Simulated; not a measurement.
SiO2: H interstitial

Theory: DFT PBE, scalar-relativistic, plane waves, PAW. Run with 420 eV cutoff, 2×2×2 k-mesh, shifted by half a step, Gaussian smearing of 0.01 eV, collinear spin in charge 0 alone.

Host crystal, relaxed:

```
Si O
1.0
     5.02004    0.00000    0.00000
    -2.51002    4.34748    0.00000
     0.00000    0.00000    5.50947
Si O
3 6
Cartesian
  1.3139 2.2758 0.0000
  -1.1961 2.0717 3.6730
  2.3922 0.0000 1.8365
  0.2436 1.8019 4.3777
  0.8277 3.6576 0.7047
  -1.0714 3.2356 2.5412
  1.4386 1.1119 1.1318
  3.3378 0.6899 2.9683
  2.7537 2.5456 4.8048
```

Supercell of 27 atoms, rows in host cell vectors: -1 0 -1; 1 1 -1; 0 -1 -1. Atoms relax at the host's cell from a start displaced at random by 0.06 Å near the defect, so other minima may exist. The cell is small, so energies carry finite-size errors of tenths of an eV. The host's Kohn–Sham gap is 5.68 eV. Atoms are taken from and returned to the elements' standard states. Charged cells are corrected for image charges with the computed static dielectric tensor (mean 4.6) and aligned with the host's potential at far atoms (alignment terms reach 0.10 eV). No band-filling term is added, and the Fermi level counts from the host's valence band top.

Defect: H interstitial at (0.000, 0.333, 0.167) of the host cell.

Q: What is the formation energy of the neutral defect?

A: 2.67 eV.

Q: Does the neutral defect carry a moment, and how do its surroundings relax?

A: It changes the cell's moment by 1.00 μB. The nearest neighbours before are 2 O at 2.31 Å, 2 O at 2.34 Å, 2 O at 2.42 Å, 2 Si at 2.48 Å; after relaxation the atoms near the site are 1 O at 2.38 Å, 1 O at 2.39 Å, 1 O at 2.42 Å, 2 O at 2.43 Å, 1 O at 2.44 Å, 1 Si at 2.50 Å, 1 Si at 2.51 Å, 1 O at 2.73 Å, 1 O at 2.78 Å; the largest move is 0.09 Å.

Q: Charges +1, 0, -1 were computed. Which is stable where in the gap?

A: Among the charges computed the stable one is +1 at the valence band top, changing to -1 at 3.82 eV. Other sites of the defect weren't tried. Levels between neighbouring charges: (+1/0) 4.37 eV, (0/-1) 3.27 eV.

Time and hardware: 7 of the runs behind this (inputs of 2 to 28 atoms) needed 1.4 to 80 s of wall time each (median 39 s), on 1 to 4 threads of Intel Xeon Platinum 8259CL (Skylake/Cascade Lake) or Intel Xeon Platinum 8375C (Ice Lake), where recorded. For example: PBE single point (27 atoms), 3.3 s on 4 threads; PBE relaxation (3 runs, 28 atoms), 60 to 80 s each on 4 threads. Launch command of the longest: `dft run input.yaml --threads 4 --pin off --max-ram 10240MiB --backend cpu --events-out ev --progress --plain --runs-dir out`. Each time covers all that its run computed. Some machines were shared, so the times are rough. The program was a development build.
